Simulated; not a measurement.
The system is FeP.

```
Fe P
1.0
     5.18700    0.00000    0.00000
     0.00000    3.09300    0.00000
     0.00000    0.00000    5.79300
Fe P
4 4
Cartesian
  2.5676 2.3197 1.7379
  2.6194 0.7732 4.0551
  0.0259 0.7732 4.6344
  5.1611 2.3197 1.1586
  1.6080 2.3197 5.3875
  3.5790 0.7732 0.4055
  0.9855 0.7732 2.4910
  4.2015 2.3197 3.3020
```

Base run:

```yaml
Program: an electronic-structure code
Functional: PBE
Potentials_or_basis: built-in PAW
Cutoff: "420 eV (not typed: the program's choice for these potentials)"
k_mesh: 5 × 7 × 4
Occupations: fermi-dirac, width 0.05 eV
Spin: collinear spin, ferromagnetic start
Starting_moments: "[1.5, 1.5, 1.5, 1.5, 0.0, 0.0, 0.0, 0.0] μB"
Fixed_moment: 6 μB
```

Its results: pressure 4.8 GPa; site moments Fe +1.50; P -0.02 μB; largest force 0.438 eV/Å.

Question: The run is repeated on the same cell with these changes: fixed moment from 6 μB to 9 μB; moments at the start from [1.5, 1.5, 1.5, 1.5, 0.0, 0.0, 0.0, 0.0] to [2.25, 2.25, 2.25, 2.25, 0.0, 0.0, 0.0, . What comes out?

Answer: Pressure 16.8 GPa; site moments Fe +2.11; P +0.04 μB; largest force 0.699 eV/Å.

Caveats: the total moment is fixed, so each spin has its own Fermi level; only a ferromagnetic start was run, and an antiferromagnetic order may lie lower in energy; the thresholds are loose for stress.

Of two timed runs behind this (PBE single point; inputs of 8 atoms), the shorter took 6.6 s of wall time and the longer 6.9 s, on 4 threads of Arm Neoverse V2. Launch command: `dft run input.yaml --threads 4 --pin off --max-ram 11264MiB --backend cpu --events-out ev --progress --plain --runs-dir out`. The hosts were shared, and the program was a development build.
